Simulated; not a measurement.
## 17O NMR of the central transition in Zr₄CdP₆O₂₄

Cell: a Materials Project structure (computed, not necessarily an observed phase), taken as it stands.

Space group R-3:H (No. 148); a = 8.8898, c = 22.1949 Å, γ = 120.00°.

| site | Wyckoff | site symmetry | x | y | z |
| --- | --- | --- | --- | --- | --- |
| Zr1 | 6c | 3. | 0.0000 | 0.0000 | 0.8641 |
| Zr3 | 6c | 3. | 0.0000 | 0.0000 | 0.3520 |
| Cd | 3b | -3. | 0.0000 | 0.0000 | 0.5000 |
| P | 18f | 1 | 0.6269 | 0.9493 | 0.4203 |
| O12 | 18f | 1 | 0.5344 | 0.8442 | 0.4756 |
| O18 | 18f | 1 | 0.1859 | 0.9891 | 0.3037 |
| O24 | 18f | 1 | 0.3582 | 0.8732 | 0.5801 |
| O30 | 18f | 1 | 0.0268 | 0.8390 | 0.4194 |

One atom of each set is listed; the run and its k-mesh use a cell of 35 atoms with edges of 9.00, 9.00, 9.00 Å.

All values are calculated (DFT, r2SCAN, plane waves and PAW, scalar-relativistic, 500 eV cutoff, Γ-centred 3×3×3 k-points, Fermi–Dirac smearing 0.02 eV), not measured.

17O has I = 5/2 and Q = -25.58 mb (Pyykkö 2018); at 14.1 T its Larmor frequency is ν₀ = 81.4 MHz. Only the quadrupole interaction is simulated: positions count from each site's isotropic chemical shift, and J coupling is left out, as are shift anisotropy and dipolar coupling, which fast spinning averages.

Problem. Simulate the second-order pattern (fast magic-angle spinning, Gaussian broadening 0.1 kHz) of site O18 (1 P at 1.54 Å, 1 Zr at 2.01 Å, angle 156°).

Solution. The calculation gives C_Q = -5.65 MHz and η = 0.02, so ν_Q = 0.848 MHz and the centre of gravity lies at -28.9 ppm (-2.36 kHz).

```
offset (kHz)  height
      -6.129       0
      -5.947       1
      -5.765       5
      -5.583       5
      -5.402       4
      -5.220       5
      -5.038       5
      -4.856       5
      -4.675       5
      -4.493       5
      -4.311       6
      -4.129       6
      -3.947       6
      -3.766      30
      -3.584      82
      -3.402      49
      -3.220      40
      -3.039      36
      -2.857      34
      -2.675      33
      -2.493      32
      -2.312      32
      -2.130      33
      -1.948      34
      -1.766      36
      -1.585      39
      -1.403      43
      -1.221      51
      -1.039      74
      -0.857     100
      -0.676       3
      -0.494       0
```

At O18 V_zz points along the shorter of its two bonds, to P (within 4°).

Without spin–orbit coupling (the program notes it for Cd and Zr) the gradients can shift by some per cent, and by up to a factor of two, as the program warns.

The run took 2.1 min of wall time (2.1 min of CPU time) and 2 GiB at its peak, on 1 thread of Arm Neoverse V2 (aarch64; 24 cores open to the job, memory cap 2.5 GiB, no GPU), a shared host with a load of 0.3 a core.
